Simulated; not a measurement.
SnP: checking dH/dP = V

The calculation used DFT PBE, scalar-relativistic, plane waves, PAW. Run with 420 eV cutoff, 14×14×14 k-mesh, Gaussian smearing of 0.10 eV, no spin polarisation.

Starting point, cell and atoms relaxed:

```
CELL_PARAMETERS angstrom
0.00000 2.79565 2.79565
2.79565 0.00000 2.79565
2.79565 2.79565 0.00000
ATOMIC_POSITIONS crystal
Sn 0.50000 0.50000 0.50000
P 0.00000 0.00000 0.00000
```

Cell and atoms were relaxed at each target pressure within the start's symmetry (Fm-3m), at zero temperature; other phases can be more stable under pressure. H = E + PV with P the target; E is the free energy at the smearing used, whose derivative the pressure is, per atom and counted from zero pressure.

A cell with an odd number of electrons and no spin polarisation is a metal by construction and may be lower with spin.

```
P (GPa) V (Å³/atom) E − E0 (meV) H − H0 (meV)
      0       21.850           0.0           0.0
      1       21.554           0.9         135.4
      4       20.810          12.2         531.8
     12       19.333          83.6        1531.6
     25       17.738         262.7        3030.5
     50       15.865         688.1        5639.1
     90       14.097        1441.6        9360.4
```

Thermodynamics gives dH/dP = V along a relaxed path. Integrate V over P by the trapezoid rule and compare with the computed enthalpies.

With 1 eV/Å³ = 160.22 GPa, each step adds the mean volume times ΔP / 160.22:
```csv
P (GPa),∫V dP (meV),H − H0 (meV),difference (meV)
1,135.5,135.4,0.0
4,532.1,531.8,0.3
12,1534.3,1531.6,2.7
25,3038.3,3030.5,7.8
50,5659.9,5639.1,20.8
90,9400.0,9360.4,39.7
```

V(P) curves upward, so the trapezoid rule runs high; integrating a smooth curve through the same points puts that excess at about 39.5 meV at 90 GPa, against the 39.7 meV found.

At 90 GPa, how much of the enthalpy change is stored energy and how much is the PV term?

E rises by 1442 meV/atom and PV is 90 × 14.097 / 160.22 = 7919 meV/atom, so PV makes 85 % of ΔH. So between rival structures at high pressure a small difference in volume can outweigh the difference in energy: 1 % of this volume is worth 79.2 meV/atom at this pressure.

What bulk modulus do the lowest pressures give?

From the pressures that the runs reached, -1.00 GPa (22.151 Å³) and 1.00 GPa (21.554 Å³), B = −ΔP/Δln V = 2.00 / 0.0273 = 73 GPa, a mean over that range.

Run times: 8 of the runs behind this (inputs of 2 atoms) needed 15 to 20 s of wall time each (median 17 s), on one thread (processor not recorded). For example: PBE cell relaxation, 19 s. The program was a development build.
